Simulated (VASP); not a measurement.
# Band gap: compounds in the rock-salt structure

TB-mBJ, VASP 6.6.1. Cutoff, mesh and other numerical settings are chosen for each system.

| System | k mesh |
|---|---|
| MgO | 9 × 9 × 9 |
| SrO | 10 × 10 × 10 |
| KF | 10 × 10 × 10 |
| PbSe | 10 × 10 × 10 |
| PbTe | 8 × 8 × 8 |

Order these by gap, path and mesh, the largest first.

## Answer

| System | Gap, path and mesh (eV) | Direct gap, path and mesh (eV) | Gap on the mesh (eV) | c of the potential (pure number) |
|---|---|---|---|---|
| KF | 10.18 | 10.18 | 10.18 | 1.536 |
| MgO | 6.90 | 6.90 | 6.90 | 1.423 |
| SrO | 4.93 | 5.00 | 4.93 | 1.397 |
| PbTe | 1.12 | 1.12 | 1.12 | 1.208 |
| PbSe | 0.86 | 0.86 | 0.86 | 1.244 |

Limits: Spin-orbit coupling is left out, which matters most with heavy elements.

## Input for MgO

INCAR.step1:
```
  PREC = Accurate
  ENCUT = 520
  EDIFF = 1E-5
  ISMEAR = 0
  SIGMA = 0.02
  LREAL = F
  LASPH = T
  GGA_COMPAT = F
  ALGO = Normal
  NELM = 150
  ISIF = 2
  LWAVE = T
  LCHARG = F
  GGA = PE
  NBANDS = 11
  KPAR = 2
```

INCAR.step2:
```
  PREC = Accurate
  ENCUT = 520
  EDIFF = 1E-6
  ISMEAR = 0
  SIGMA = 0.02
  LREAL = F
  LASPH = T
  GGA_COMPAT = F
  ALGO = Normal
  NELM = 300
  ISIF = 0
  LWAVE = F
  LCHARG = F
  ISTART = 1
  METAGGA = MBJ
  NBANDS = 11
  LMIXTAU = T
  KPAR = 2
```

KPOINTS:
```
k-points
0
Gamma
  9 9 9
```

KPOINTS_OPT:
```
path GXWKGLUWLK,UX
10
line-mode
reciprocal
 0.0000000000  0.0000000000  0.0000000000  G
 0.5000000000  0.0000000000  0.5000000000  X

 0.5000000000  0.0000000000  0.5000000000  X
 0.5000000000  0.2500000000  0.7500000000  W

 0.5000000000  0.2500000000  0.7500000000  W
 0.3750000000  0.3750000000  0.7500000000  K

 0.3750000000  0.3750000000  0.7500000000  K
 0.0000000000  0.0000000000  0.0000000000  G

 0.0000000000  0.0000000000  0.0000000000  G
[... 6 lines left out ...]
 0.5000000000  0.2500000000  0.7500000000  W

 0.5000000000  0.2500000000  0.7500000000  W
 0.5000000000  0.5000000000  0.5000000000  L

 0.5000000000  0.5000000000  0.5000000000  L
 0.3750000000  0.3750000000  0.7500000000  K

 0.6250000000  0.2500000000  0.6250000000  U
 0.5000000000  0.0000000000  0.5000000000  X
```

POSCAR:
```
MgO
1.0
    0.0000000000      2.0970013927      2.0970013927
    2.0970013927      0.0000000000      2.0970013927
    2.0970013927      2.0970013927      0.0000000000
Mg O
1 1
Direct
    0.0000000000      0.0000000000      0.0000000000
    0.5000000000      0.5000000000      0.5000000000
```

Commands (each step's output is kept before the next begins):
```
cat potpaw_PBE.64/Mg/POTCAR potpaw_PBE.64/O/POTCAR > POTCAR
cp INCAR.step1 INCAR
mpirun -np 2 vasp_std > vasp.out
cp INCAR.step2 INCAR
mpirun -np 2 vasp_std > vasp.out
```

Cost: 5 timed runs behind this (inputs of 2 atoms) took 45 s to 4.2 min of wall time each (median 2.2 min), on 2 to 4 MPI ranks of Intel Xeon 6975P-C (Granite Rapids) or Intel Xeon Platinum 8259CL (Skylake/Cascade Lake). The hosts were shared, so the times are rough.
